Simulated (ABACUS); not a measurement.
SrNbO3:

```
Nb Sr O
1.0
     4.06969    0.00000    0.00000
     0.00000    4.06969    0.00000
     0.00000    0.00000    4.06969
Nb Sr O
1 1 3
Direct
  0.00000 0.00000 0.00000
  0.50000 0.50000 0.50000
  0.50000 0.00000 0.00000
  0.00000 0.00000 0.50000
  0.00000 0.50000 0.00000
```

The cell comes from a database or a generator and needn't be the stable form of this composition.

```yaml
Program: ABACUS 3.10.1
Task: single point
Functional: PBE
Potentials_or_basis: PseudoDojo NC SR 0.4.1 PBE standard
Cutoff: 1143 eV
Density_cutoff: 4572 eV
Basis: plane waves
k_mesh: 7 × 7 × 7
Occupations: fermi-dirac, width 0.05 eV
Spin: no spin polarisation
```

On this cell: pressure -1.4 GPa; largest force zero by symmetry; band gap on the k mesh none (metal or under the smearing width).

The same run follows on a disturbed copy (atoms moved at random, drawn with an rms of 0.05 Å):

```
Nb Sr O
1.0
     4.06969    0.00000    0.00000
     0.00000    4.06969    0.00000
     0.00000    0.00000    4.06969
Nb Sr O
1 1 3
Direct
  0.00085 0.99065 0.00649
  0.50079 0.51509 0.49518
  0.50953 0.98496 0.00450
  0.99426 0.99784 0.50332
  0.98366 0.50068 0.98868
```

Task: What does the disturbed cell give?

Result: The energy (extrapolated to zero smearing) moves by +15.7 meV/atom; pressure -1.0 GPa; largest force 0.926 eV/Å; band gap on the k mesh none (metal or under the smearing width).

Forces on the atoms (eV/Å):
```
Nb   0.003  0.662 -0.534
Sr   0.080 -0.148  0.125
O   -0.905  0.180  0.076
O    0.308 -0.080 -0.058
O    0.514 -0.613  0.391
```

Stress tensor (GPa, compression positive):
```
-0.95 -0.07 -0.02
-0.07 -0.82 -0.06
-0.02 -0.06 -1.14
```

Caveats: an odd number of electrons without spin polarisation forces a metal; a magnetic or distorted state may lie lower.

Timing: of two timed runs behind this (PBE single point; inputs of 5 atoms), the shorter took 19 s of wall time and the longer 2.9 min, on 4 MPI ranks of Intel Xeon Platinum 8259CL (Skylake/Cascade Lake). Launch command: `OMP_NUM_THREADS=1 mpirun -np 4 abacus > log`. The hosts were shared with other jobs, which can slow a run.
